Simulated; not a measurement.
Crystal: Cu3N.

```
Cu N
1.0
     3.80700    0.00000    0.00000
     0.00000    3.80700    0.00000
     0.00000    0.00000    3.80700
Cu N
3 1
Cartesian
  0.0000 0.0000 1.9035
  0.0000 1.9035 0.0000
  1.9035 0.0000 0.0000
  0.0000 0.0000 0.0000
```

| Item | Value |
| --- | --- |
| Program | unnamed code |
| Task | single point |
| Functional | PBE |
| Potentials or basis | built-in PAW |
| Cutoff | 420 eV (not typed: the program's choice for these potentials) |
| k mesh | 7 × 7 × 7 |
| Occupations | fermi-dirac, width 0.05 eV |
| Spin | no spin polarisation |

On this cell: pressure 1.8 GPa; largest force zero by symmetry; band gap on the k mesh 0.97 eV, indirect (least direct gap 1.35 eV).

The same run follows on a disturbed copy (atoms moved at random, drawn with an rms of 0.05 Å):

```
CELL_PARAMETERS angstrom
3.80700 0.00000 0.00000
0.00000 3.80700 0.00000
0.00000 0.00000 3.80700
ATOMIC_POSITIONS crystal
Cu 0.00492 0.00251 0.49695
Cu 0.99344 0.49812 0.00035
Cu 0.50022 0.00218 0.99329
N 0.99667 0.00218 0.01248
```

Task: What changes?

Result: The energy moves by +9.1 meV/atom; pressure 2.1 GPa; largest force 1.113 eV/Å; band gap on the k mesh 0.96 eV, indirect (least direct gap 1.35 eV).

Forces in eV/Å, atoms in the order of the input:
```
Cu  -0.032 -0.030  1.033
Cu   0.046  0.322 -0.014
Cu  -0.245 -0.028  0.037
N    0.230 -0.265 -1.056
```

Stress tensor (GPa, compression positive):
```
 1.79  0.00  0.14
 0.00  1.86 -0.04
 0.14 -0.04  2.74
```

Caveats: odd divisions of the mesh miss points on the zone boundary, where band edges often lie, so the gap on the mesh can be too wide.

A k mesh can miss the band edges.

Of two timed runs behind this (PBE single point; inputs of 4 atoms), the shorter took 2.3 s of wall time and the longer 32 s, on one thread of Intel Xeon at 2.3 GHz. Launch command: `dft run input.yaml --threads 1 --pin off --max-ram 3584MiB --backend cpu --events-out ev --progress --plain --runs-dir out`. The hosts were shared with other jobs. The program was a development build.
